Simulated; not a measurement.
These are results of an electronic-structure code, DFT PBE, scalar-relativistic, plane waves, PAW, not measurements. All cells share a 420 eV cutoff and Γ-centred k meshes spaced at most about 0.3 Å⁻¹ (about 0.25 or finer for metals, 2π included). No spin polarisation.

Temperature and zero-point effects are left out.

Two forms of Zr₂S were relaxed alike.

A.

```yaml
crystal:
  lattice:
    - [3.55996, 0.00000, 0.00000]
    - [0.00000, 3.55996, 0.00000]
    - [0.00000, 0.00000, 4.99462]
  atoms:
    - { symbol: Zr, position: [0.50000, 0.50000, 0.50000] }
    - { symbol: Zr, position: [0.00000, 0.00000, 0.00000] }
    - { symbol: S, position: [0.50000, 0.50000, 0.00000] }
```

B.

```yaml
crystal:
  lattice:
    - [3.54814, 0.00000, 0.00000]
    - [-1.77407, 3.07278, 0.00000]
    - [0.00000, 0.00000, 5.59907]
  atoms:
    - { symbol: Zr, position: [0.33333, 0.66667, 0.27666] }
    - { symbol: Zr, position: [0.66667, 0.33333, 0.72334] }
    - { symbol: S, position: [0.00000, 0.00000, 0.00000] }
```

Problem. Which is lower in energy, and by how much?

Solution. B is lower, by 192 meV/atom. A has space group P4/mmm (No. 123), 21.1 Å³/atom and no gap on its mesh; B has the anti-cadmium iodide type, space group P-3m1 (No. 164), 20.3 Å³/atom and no gap. Counting S atoms around Zr (those within 1.25 times the shortest such distance or 1.15 times the sum of covalent radii, 1.27 where that leaves under three; a slash parts the counts of unlike sites), A has Zr 2/4 and B has Zr 3. The denser one is the lower, and pressure would at first widen the difference. Both come from invented guesses. The lowest form computed isn't among them: it has space group Pnnm (No. 58), 18.7 Å³/atom, is reached from a Materials Project cell and lies 31 meV/atom below the best shown. Checks on B: phonons real on a 2×2×1 q mesh, imaginary between its points (to 12i cm⁻¹, which can come from the interpolation).

Cells relaxed within their symmetry can be saddle points. Some structure types and database cells were kept out of the candidates from the start, so a known form may be missing.
